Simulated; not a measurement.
Level of theory: DFT PBE, scalar-relativistic, plane waves, PAW. Cutoff 420 eV, Γ-centred meshes of about 0.25 Å⁻¹ or finer for metals and 0.3 Å⁻¹ for insulators (2π included), Gaussian smearing. No spin polarisation.

A search over trial structures of BeSe gave this relaxed cell.

```
Be Se
1.0
     0.00000    2.58940    2.58940
     2.58940    0.00000    2.58940
     2.58940    2.58940    0.00000
Be Se
1 1
Direct
  0.50000 0.50000 0.50000
  0.25000 0.25000 0.25000
```

Problem. Is this structure dynamically stable?

Solution. As far as tested, yes. The phonons on a 4×4×4 q mesh of the computed 2-atom cell show no imaginary mode. After random moves of the atoms it relaxes back. The optical modes at Γ lie at 492 cm⁻¹ without the long-range field that lifts LO modes in polar insulators, and the highest mode on the mesh lies at 596 cm⁻¹. The cell is of the zinc blende type. Around Be lie 4 Se at 2.24 Å; Se has 4 Be at 2.24 Å. It has the structure into which a cell as deposited in COD relaxes.

Wall time of the runs, where recorded: PBE cell relaxation (3 runs, 2 atoms), 3.1 to 5 s each on one thread; PBE phonon run, 85 s on 3 threads. They ran on Intel Xeon Platinum 8259CL (Skylake/Cascade Lake). Each time covers all that its run computed. The hosts were shared, and the program was a development build.
